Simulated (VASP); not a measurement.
# W2C (Pbcn) in VASP: electric field gradients with PBEsol

Aim: the electric field gradients of W2C with PBEsol.

Program: VASP 6.6.1. These are calculated values, not measurements. Logs are shortened: lines on timing, memory, paths and dates and some standing lists are left out, and cuts for length are marked.

**1. The structure**

It takes space group Pbcn (No. 60, orthorhombic). The conventional cell has a = 4.756 Å, b = 6.111 Å, c = 5.237 Å, α = 90.00°, β = 90.00°, γ = 90.00°. W (site symmetry 1) is surrounded by 3 C at 2.12 to 2.14 Å. C (site symmetry 2) is surrounded by 6 W at 2.12 to 2.14 Å.

The cell comes from a database or a generator and needn't be the stable form of this composition.

**2. Electric field gradients, PBEsol**

Contents of INCAR:

```
PREC = Accurate ; ENCUT = 520
EDIFF = 1E-7 ; ISMEAR = -1
SIGMA = 0.05 ; LREAL = F
LASPH = T ; NELM = 60
ALGO = Normal ; ISIF = 2
LWAVE = F ; LCHARG = F
GGA = PS ; LEFG = T
```

Contents of KPOINTS:

```
regular mesh
0
Gamma
  7 6 6
```

Contents of POSCAR:

```
W2C
1.0
    4.7563220000      0.0000000000      0.0000000000
    0.0000000000      6.1110340000      0.0000000000
    0.0000000000      0.0000000000      5.2372650000
W C
8 4
Direct
    0.2448050000      0.1235800000      0.0811870000
    0.7448050000      0.3764200000      0.9188130000
    0.2551950000      0.3764200000      0.5811870000
    0.7551950000      0.1235800000      0.4188130000
    0.2448050000      0.8764200000      0.5811870000
    0.7448050000      0.6235800000      0.4188130000
    0.2551950000      0.6235800000      0.0811870000
    0.7551950000      0.8764200000      0.9188130000
    0.5000000000      0.1217500000      0.7500000000
    0.0000000000      0.3782500000      0.2500000000
    0.5000000000      0.8782500000      0.2500000000
    0.0000000000      0.6217500000      0.7500000000
```

Potentials or basis: VASP PAW PBE potentials, release 64 (W_sv, C).

On the command line:

```console
$ cat potpaw_PBE.64/W_sv/POTCAR potpaw_PBE.64/C/POTCAR > POTCAR
$ mpirun -np 1 vasp_std > vasp.out
```

OUTCAR:

```text
PREC = Accurate
   ENCUT = 520
   EDIFF = 1E-7
   ISMEAR = -1
   LREAL = F
   LASPH = T
   NELM = 60
   ISIF = 2
   GGA = PS

 ion  position               nearest neighbor table
   1  0.245  0.124  0.081-   9 2.12  11 2.12  10 2.14   8 2.90   4 2.92   2 2.96   2 2.96   8 2.98
                             4 3.00   5 3.02   5 3.02   3 3.04   3 3.04   7 3.06   7 3.06
   2  0.745  0.376  0.919-  10 2.12  12 2.12   9 2.14   7 2.90   3 2.92   1 2.96   1 2.96   7 2.98
                             3 3.00   6 3.02   6 3.02   4 3.04   4 3.04   8 3.06   8 3.06
   3  0.255  0.376  0.581-  10 2.12  12 2.12   9 2.14   6 2.90   2 2.92   4 2.96   4 2.96   6 2.98
                             2 3.00   7 3.02   7 3.02   1 3.04   1 3.04   5 3.06   5 3.06
   4  0.755  0.124  0.419-   9 2.12  11 2.12  10 2.14   5 2.90   1 2.92   3 2.96   3 2.96   5 2.98
                             1 3.00   8 3.02   8 3.02   2 3.04   2 3.04   6 3.06   6 3.06
   5  0.245  0.876  0.581-  11 2.12   9 2.12  12 2.14   4 2.90   8 2.92   6 2.96   6 2.96   4 2.98
                             8 3.00   1 3.02   1 3.02   7 3.04   7 3.04   3 3.06   3 3.06
   6  0.745  0.624  0.419-  12 2.12  10 2.12  11 2.14   3 2.90   7 2.92   5 2.96   5 2.96   3 2.98
                             7 3.00   2 3.02   2 3.02   8 3.04   8 3.04   4 3.06   4 3.06
   7  0.255  0.624  0.081-  12 2.12  10 2.12  11 2.14   2 2.90   6 2.92   8 2.96   8 2.96   2 2.98
                             6 3.00   3 3.02   3 3.02   5 3.04   5 3.04   1 3.06   1 3.06
   8  0.755  0.876  0.919-  11 2.12   9 2.12  12 2.14   1 2.90   5 2.92   7 2.96   7 2.96   1 2.98
                             5 3.00   4 3.02   4 3.02   6 3.04   6 3.04   2 3.06   2 3.06
   9  0.500  0.122  0.750-   1 2.12   4 2.12   5 2.12   8 2.12   3 2.14   2 2.14
  10  0.000  0.378  0.250-   2 2.12   3 2.12   6 2.12   7 2.12   1 2.14   4 2.14
  11  0.500  0.878  0.250-   5 2.12   8 2.12   1 2.12   4 2.12   7 2.14   6 2.14
  12  0.000  0.622  0.750-   6 2.12   7 2.12   2 2.12   3 2.12   5 2.14   8 2.14

  LATTYP: Found a simple orthorhombic cell.
 ALAT       =     4.7563220000
 B/A-ratio  =     1.1011165771
 C/A-ratio  =     1.2848234413

  Lattice vectors:

 A1 = (  -4.7563220000,   0.0000000000,   0.0000000000)
 A2 = (   0.0000000000,   0.0000000000,   5.2372650000)
 A3 = (   0.0000000000,   6.1110340000,   0.0000000000)

Analysis of symmetry for initial positions (statically):
=====================================================================
 Subroutine PRICEL returns:
 Original cell was already a primitive cell.

 Routine SETGRP: Setting up the symmetry group for a
 simple orthorhombic supercell.

 Subroutine GETGRP returns: Found  8 space group operations
 (whereof  2 operations were pure point group operations)
 out of a pool of  8 trial point group operations.

The static configuration has the point symmetry S_2 .
 The point group associated with its full space group is D_2h.

Analysis of symmetry for dynamics (positions and initial velocities):
=====================================================================
 Subroutine PRICEL returns:
 Original cell was already a primitive cell.

 Routine SETGRP: Setting up the symmetry group for a
 simple orthorhombic supercell.

 Subroutine GETGRP returns: Found  8 space group operations
 (whereof  2 operations were pure point group operations)
 out of a pool of  8 trial point group operations.

The dynamic configuration has the point symmetry S_2 .
 The point group associated with its full space group is D_2h.

 Subroutine INISYM returns: Found  8 space group operations
 (whereof  2 operations are pure point group operations),
 and found     1 'primitive' translations

----------------------------------------------------------------------------------------

                                     Primitive cell

  volume of cell :     152.2266

  direct lattice vectors                    reciprocal lattice vectors
     4.756322000  0.000000000  0.000000000     0.210246489  0.000000000  0.000000000
     0.000000000  6.111034000  0.000000000     0.000000000  0.163638428  0.000000000
     0.000000000  0.000000000  5.237265000     0.000000000  0.000000000  0.190939355

  length of vectors
     4.756322000  6.111034000  5.237265000     0.210246489  0.163638428  0.190939355

  position of ions in fractional coordinates (direct lattice)
     0.244805000  0.123580000  0.081187000
     0.744805000  0.376420000  0.918813000
     0.255195000  0.376420000  0.581187000
[... 132 lines left out ...]
   NGX = 17   NGY = 23   NGZ = 19

 number of electron     128.0000001 magnetization

 Free energy of the ion-electron system (eV)
  ---------------------------------------------------
  ext. energy  EPLUGINS =         0.00000000
  ---------------------------------------------------
  free energy    TOTEN  =      -149.87938680 eV

  energy without entropy =     -149.83103123  energy(sigma->0) =     -149.85520901

 E-fermi :  11.2057     XC(G=0): -13.5930

 val. band max:       11.2034215359   @ k =   0.2857   0.1667   0.1667
 cond. band min:      11.2288332778   @ k =   0.0000   0.1667   0.5000
 fundamental gap:      0.0254117418
 Fermi energy:        11.2056582325

 k-point     1 :       0.0000    0.0000    0.0000
  band No.  band energies     occupation
      1     -63.4045      2.00000
      2     -63.3514      2.00000
      3     -63.3490      2.00000
      4     -63.3480      2.00000
      5     -63.3348      2.00000
      6     -63.3274      2.00000
[... 1885 lines left out ...]
     75      13.6806      0.00000
     76      13.8483      0.00000

 [... further k-points ...]

------------------------ aborting loop because EDIFF is reached ----------------------------------------

  FORCE on cell =-STRESS in cart. coord.  units (eV):
  Direction    XX          YY          ZZ          XY          YZ          ZX
  --------------------------------------------------------------------------------------
  -------------------------------------------------------------------------------------
  Total       -9.2592590     -8.8924593     -8.9658488      0.0000000      0.0000000      0.0000000
  in kB      -97.4532481    -93.5926986    -94.3651200      0.0000000      0.0000000      0.0000000
  external PRESSURE =     -95.1370222 kB  Pullay stress =       0.0000000 kB

 VOLUME and BASIS-vectors are now :
 -----------------------------------------------------------------------------
  energy-cutoff  :      520.00
  volume of cell :      152.23
      direct lattice vectors                 reciprocal lattice vectors
     4.756322000  0.000000000  0.000000000     0.210246489  0.000000000  0.000000000
     0.000000000  6.111034000  0.000000000     0.000000000  0.163638428  0.000000000
     0.000000000  0.000000000  5.237265000     0.000000000  0.000000000  0.190939355

 POSITION                                       TOTAL-FORCE (eV/Angst)
 -----------------------------------------------------------------------------------
      1.16437      0.75520      0.42520         0.048744     -0.008929     -0.012831
      3.54253      2.30032      4.81207         0.048744      0.008929      0.012831
      1.21379      2.30032      3.04383        -0.048744      0.008929     -0.012831
      3.59195      0.75520      2.19343        -0.048744     -0.008929      0.012831
      1.16437      5.35583      3.04383         0.048744      0.008929     -0.012831
      3.54253      3.81072      2.19343         0.048744     -0.008929      0.012831
      1.21379      3.81072      0.42520        -0.048744     -0.008929     -0.012831
      3.59195      5.35583      4.81207        -0.048744      0.008929      0.012831
      2.37816      0.74402      3.92795        -0.000000      0.007174      0.000000
      0.00000      2.31150      1.30932         0.000000     -0.007174     -0.000000
      2.37816      5.36702      1.30932         0.000000     -0.007174     -0.000000
      0.00000      3.79954      3.92795         0.000000      0.007174      0.000000
 -----------------------------------------------------------------------------------
    total drift:                                0.000000      0.000000     -0.000000

  FREE ENERGIE OF THE ION-ELECTRON SYSTEM (eV)
  ---------------------------------------------------
  free  energy   TOTEN  =      -149.8793867988 eV

  energy  without entropy=     -149.8310312261  energy(sigma->0) =     -149.85520901

 Electric field gradients (V/A^2)
---------------------------------------------------------------------
 ion       V_xx      V_yy      V_zz      V_xy      V_xz      V_yz
---------------------------------------------------------------------
   1     -42.477     7.615    34.862   118.335    88.842    -9.967
   2     -42.477     7.615    34.862  -118.335   -88.842    -9.967
   3     -42.477     7.615    34.862   118.335   -88.842     9.967
   4     -42.477     7.615    34.862  -118.335    88.842     9.967
   5     -42.477     7.615    34.862  -118.335    88.842     9.967
   6     -42.477     7.615    34.862   118.335   -88.842     9.967
   7     -42.477     7.615    34.862  -118.335   -88.842    -9.967
   8     -42.477     7.615    34.862   118.335    88.842    -9.967
   9       2.698    -0.717    -1.981    -0.000     0.699    -0.000
  10       2.698    -0.717    -1.981     0.000    -0.699     0.000
  11       2.698    -0.717    -1.981     0.000     0.699     0.000
  12       2.698    -0.717    -1.981    -0.000    -0.699     0.000
---------------------------------------------------------------------

 Electric field gradients after diagonalization (V/A^2)
 (convention: |V_zz| > |V_xx| > |V_yy|)
----------------------------------------------------------------------
 ion       V_xx      V_yy      V_zz     asymmetry (V_yy - V_xx)/ V_zz
----------------------------------------------------------------------
   1     133.422    34.201  -167.623       0.592
   2     133.422    34.201  -167.623       0.592
   3     133.422    34.201  -167.623       0.592
   4     133.422    34.201  -167.623       0.592
   5     133.422    34.201  -167.623       0.592
   6     133.422    34.201  -167.623       0.592
   7     133.422    34.201  -167.623       0.592
   8     133.422    34.201  -167.623       0.592
   9      -2.083    -0.717     2.800       0.488
  10      -2.083    -0.717     2.800       0.488
  11      -2.083    -0.717     2.800       0.488
  12      -2.083    -0.717     2.800       0.488
----------------------------------------------------------------------

           NMR quadrupolar parameters

 Cq : quadrupolar parameter    Cq=e*Q*V_zz/h
 eta: asymmetry parameters     (V_yy - V_xx)/ V_zz
 Q  : nuclear electric quadrupole moment in mb (millibarn)
----------------------------------------------------------------------
 ion       Cq(MHz)       eta       Q (mb)
----------------------------------------------------------------------
   1      -0.405       0.592       1.000
   2      -0.405       0.592       1.000
   3      -0.405       0.592       1.000
   4      -0.405       0.592       1.000
   5      -0.405       0.592       1.000
   6      -0.405       0.592       1.000
   7      -0.405       0.592       1.000
   8      -0.405       0.592       1.000
   9       0.007       0.488       1.000
  10       0.007       0.488       1.000
  11       0.007       0.488       1.000
  12       0.007       0.488       1.000
----------------------------------------------------------------------
```

It took 14 min on 1 thread of Intel Xeon Platinum 8259CL at 2.50GHz (Skylake/Cascade Lake), shared host; peak memory 0.58 GiB.

What came out:

| Item | Value |
| --- | --- |
| Free energy | -149.8794 eV |
| Pressure | -9.5 GPa |
| Largest force | 0.051 eV/Å |
| Band gap on the k mesh | none (metal or under the smearing width) |

Forces in eV/Å, atoms in the order of the input:
```
W    0.049 -0.009 -0.013
W    0.049  0.009  0.013
W   -0.049  0.009 -0.013
W   -0.049 -0.009  0.013
W    0.049  0.009 -0.013
W    0.049 -0.009  0.013
W   -0.049 -0.009 -0.013
W   -0.049  0.009  0.013
C    0.000  0.007  0.000
C    0.000 -0.007  0.000
C    0.000 -0.007  0.000
C    0.000  0.007  0.000
```

Electric field gradients, principal values (V/Å²):
```tsv
atom	Vxx	Vyy	Vzz
1 W	34.201	133.422	-167.623
2 W	34.201	133.422	-167.623
3 W	34.201	133.422	-167.623
4 W	34.201	133.422	-167.623
5 W	34.201	133.422	-167.623
6 W	34.201	133.422	-167.623
7 W	34.201	133.422	-167.623
8 W	34.201	133.422	-167.623
9 C	-0.717	-2.083	2.800
10 C	-0.717	-2.083	2.800
11 C	-0.717	-2.083	2.800
12 C	-0.717	-2.083	2.800
```

Caveat: the PAW data sets were made with another functional, which shifts forces and pressure a little. Spin-orbit coupling is left out, which matters for the levels of W.
